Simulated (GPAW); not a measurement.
A run of GPAW 26.7.0 is set up as follows.

The input run.py:

```python
from ase import Atoms
from ase.dft.bandgap import bandgap
from ase.io import write
from ase.units import GPa
from gpaw import GPAW, PW, setup_paths

setup_paths.insert(0, '.')

atoms = Atoms(['S', 'S', 'S', 'Mg'],
              cell=[[4.23063406, 0.0, 0.0],
                    [0.0, 4.83044563, 0.0],
                    [0.0, 0.0, 3.66443496]],
              scaled_positions=[[0.5, 0.5, 0.65472022],
                                [0.0, 0.0, 0.34525177],
                                [0.5, 0.0, 0.55686382],
                                [0.0, 0.5, 0.10983519]],
              pbc=True)

calc = GPAW(mode=PW(600),
            xc='PBEsol',
            kpts={'size': (5, 5, 6), 'gamma': True},
            occupations={'name': 'fermi-dirac', 'width': 0.05},
            nbands=26,
            maxiter=120,
            txt='gpaw.txt')
atoms.calc = calc
energy = atoms.get_potential_energy()
forces = atoms.get_forces()
stress = atoms.get_stress()
calc.write('gs.gpw')
write('result.traj', atoms)
print(f'Energy: {energy:.6f} eV')
print('Forces (eV/A):')
print(forces.round(4))
print('Stress (GPa):', (stress / GPa).round(3))
print('Fermi level:', round(calc.get_fermi_level(), 4), 'eV')
print(f'Gap: {bandgap(calc)[0]:.4f} eV, direct: {bandgap(calc, direct=True)[0]:.4f} eV')
```

Potentials or basis: PAW data sets generated in the run's folder for this functional, pw.

Launch:

```console
$ gpaw-setup -f PBEsol Mg S
$ OMP_NUM_THREADS=1 python run.py
```

Problem. Predict the pressure.

Solution. -1.0 GPa.

Problem. Predict the largest force.

Solution. 0.337 eV/Å.

Problem. Estimate the band gap on the k mesh.

Solution. None (metal or under the smearing width).

Stress tensor (GPa, compression positive):
```
 2.78  0.00  0.00
 0.00 -3.94  0.00
 0.00  0.00 -1.88
```

Caveat: the cutoff is short for stress and forces, so pressures can be off by a GPa or more.

A run of the PBEsol single point behind this (4 atoms in its input) took 32 s of wall time on one thread of Arm Neoverse V2. The host was shared with other jobs, which can slow a run.
